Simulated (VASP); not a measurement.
# Co3O4 (Fd-3m) in VASP: further runs, part 2 of 2

VASP 6.6.1. Earlier steps stand in the parts before.

## Step 3: Single point, PBE

File INCAR:

```
PREC = Accurate
ENCUT = 520
EDIFF = 1E-7
ISMEAR = -1
SIGMA = 0.1
LREAL = False
LASPH = True
NELM = 100
ALGO = Normal
ISIF = 2
LWAVE = False
LCHARG = False
GGA = PE
NBANDS = 64
```

File KPOINTS:

```
Automatic mesh
0
Gamma
  3 3 3
```

File POSCAR:

```
Co3O4
1.0
    0.0000000000      4.0418500000      4.0418500000
    4.0418500000      0.0000000000      4.0418500000
    4.0418500000      4.0418500000      0.0000000000
Co O
6 8
Direct
    0.7500000000      0.7500000000      0.7500000000
    0.5000000000      0.5000000000      0.5000000000
    0.1250000000      0.1250000000      0.1250000000
    0.6250000000      0.1250000000      0.1250000000
    0.1250000000      0.1250000000      0.6250000000
    0.1250000000      0.6250000000      0.1250000000
    0.8882000000      0.8882000000      0.8882000000
    0.9146000000      0.3618000000      0.3618000000
    0.8882000000      0.8882000000      0.3354000000
    0.3618000000      0.9146000000      0.3618000000
    0.3354000000      0.8882000000      0.8882000000
    0.3618000000      0.3618000000      0.3618000000
    0.8882000000      0.3354000000      0.8882000000
    0.3618000000      0.3618000000      0.9146000000
```

Potentials or basis: VASP PAW PBE potentials, release 64 (Co, O).

Run with:

```console
> cat potpaw_PBE.64/Co/POTCAR potpaw_PBE.64/O/POTCAR > POTCAR
> mpirun -np 1 vasp_std > vasp.out
```

OUTCAR:

```text
PREC = Accurate
   ENCUT = 520
   EDIFF = 1E-7
   ISMEAR = -1
   LREAL = False
   LASPH = True
   NELM = 100
   ISIF = 2
   GGA = PE

 ion  position               nearest neighbor table
   1  0.750  0.750  0.750-   7 1.93   9 1.93  11 1.93  13 1.93
   2  0.500  0.500  0.500-  12 1.93  10 1.93   8 1.93  14 1.93
   3  0.125  0.125  0.125-   8 1.92   9 1.92  10 1.92  11 1.92  13 1.92  14 1.92   4 2.86   5 2.86
                             6 2.86   5 2.86   6 2.86   4 2.86
   4  0.625  0.125  0.125-   9 1.92  10 1.92  13 1.92  14 1.92   7 1.92  12 1.92   3 2.86   5 2.86
                             6 2.86   3 2.86   5 2.86   6 2.86
   5  0.125  0.125  0.625-   8 1.92  10 1.92  11 1.92  13 1.92  12 1.92   7 1.92   3 2.86   3 2.86
                             4 2.86   6 2.86   6 2.86   4 2.86
   6  0.125  0.625  0.125-   8 1.92   9 1.92  11 1.92  14 1.92  12 1.92   7 1.92   3 2.86   5 2.86
                             3 2.86   4 2.86   5 2.86   4 2.86
   7  0.888  0.888  0.888-   4 1.92   5 1.92   6 1.92   1 1.93
   8  0.915  0.362  0.362-   5 1.92   6 1.92   3 1.92   2 1.93
   9  0.888  0.888  0.335-   4 1.92   6 1.92   3 1.92   1 1.93
  10  0.362  0.915  0.362-   4 1.92   5 1.92   3 1.92   2 1.93
  11  0.335  0.888  0.888-   5 1.92   6 1.92   3 1.92   1 1.93
  12  0.362  0.362  0.362-   4 1.92   5 1.92   6 1.92   2 1.93
[... 469 lines left out ...]
  -------------------------------------------------------------------------------------
  Total       -1.3887648     -1.3887648     -1.3887648     -0.0000000      0.0000000      0.0000000
  in kB      -16.8487903    -16.8487903    -16.8487903     -0.0000000      0.0000000      0.0000000
  external PRESSURE =     -16.8487903 kB  Pullay stress =       0.0000000 kB

 VOLUME and BASIS-vectors are now :
 -----------------------------------------------------------------------------
  energy-cutoff  :      520.00
  volume of cell :      132.06
      direct lattice vectors                 reciprocal lattice vectors
     0.000000000  4.041850000  4.041850000    -0.123705729  0.123705729  0.123705729
     4.041850000  0.000000000  4.041850000     0.123705729 -0.123705729  0.123705729
     4.041850000  4.041850000  0.000000000     0.123705729  0.123705729 -0.123705729

 POSITION                                       TOTAL-FORCE (eV/Angst)
 -----------------------------------------------------------------------------------
      6.06278      6.06278      6.06278         0.000000      0.000000      0.000000
      4.04185      4.04185      4.04185         0.000000      0.000000      0.000000
      1.01046      1.01046      1.01046         0.000000      0.000000      0.000000
      1.01046      3.03139      3.03139         0.000000      0.000000      0.000000
      3.03139      3.03139      1.01046         0.000000      0.000000      0.000000
      3.03139      1.01046      3.03139         0.000000      0.000000      0.000000
      7.17994      7.17994      7.17994        -0.456370     -0.456370     -0.456370
      2.92468      5.15902      5.15902         0.456370     -0.456370     -0.456370
      4.94561      4.94561      7.17994         0.456370      0.456370     -0.456370
      5.15902      2.92468      5.15902        -0.456370      0.456370     -0.456370
      7.17994      4.94561      4.94561        -0.456370      0.456370      0.456370
      2.92468      2.92468      2.92468         0.456370      0.456370      0.456370
      4.94561      7.17994      4.94561         0.456370     -0.456370      0.456370
      5.15902      5.15902      2.92468        -0.456370     -0.456370      0.456370
 -----------------------------------------------------------------------------------
    total drift:                               -0.000000     -0.000000      0.000000

  FREE ENERGIE OF THE ION-ELECTRON SYSTEM (eV)
  ---------------------------------------------------
  free  energy   TOTEN  =       -94.9493639019 eV

  energy  without entropy=      -94.4332208119  energy(sigma->0) =      -94.69129236
```

stdout:

```text
POSCAR found type information on POSCAR CoO
 POSCAR found :  2 types and      14 ions
 scaLAPACK will be used
 LDA part: xc-table for (Slater+PW92), standard interpolation
 POSCAR, INCAR and KPOINTS ok, starting setup
 FFT: planning ... GRIDC
 FFT: planning ... GRID_SOFT
 FFT: planning ... GRID
 WAVECAR not read
 entering main loop
```

Wall time 80 s (1 thread of Intel Xeon Platinum 8488C (Sapphire Rapids), shared host); peak memory 0.31 GiB.

Results:

```yaml
Free_energy: -94.9494 eV
Pressure: -1.7 GPa
Largest_force: 0.790 eV/Å
Band_gap_on_the_k_mesh: 0.09 eV, direct
```

Forces on the atoms (eV/Å):
```
Co   0.000  0.000  0.000
Co   0.000  0.000  0.000
Co   0.000  0.000  0.000
Co   0.000  0.000  0.000
Co   0.000  0.000  0.000
Co   0.000  0.000  0.000
O   -0.456 -0.456 -0.456
O    0.456 -0.456 -0.456
O    0.456  0.456 -0.456
O   -0.456  0.456 -0.456
O   -0.456  0.456  0.456
O    0.456  0.456  0.456
O    0.456 -0.456  0.456
O   -0.456 -0.456  0.456
```

Levels at points of the mesh, in eV from the valence-band top:
```
           k point  band 48  band 49  band 50  band 51  band 52  band 53  band 54  band 55
(0.00, 0.00, 0.00)    -0.63    -0.57    -0.57    -0.57     0.49     0.49     0.49     1.64
```

Caveat: the k mesh is coarse (spacing up to 0.45 Å⁻¹), so the values aren't converged; an odd mesh through Γ misses points on the zone boundary, where band edges often lie.
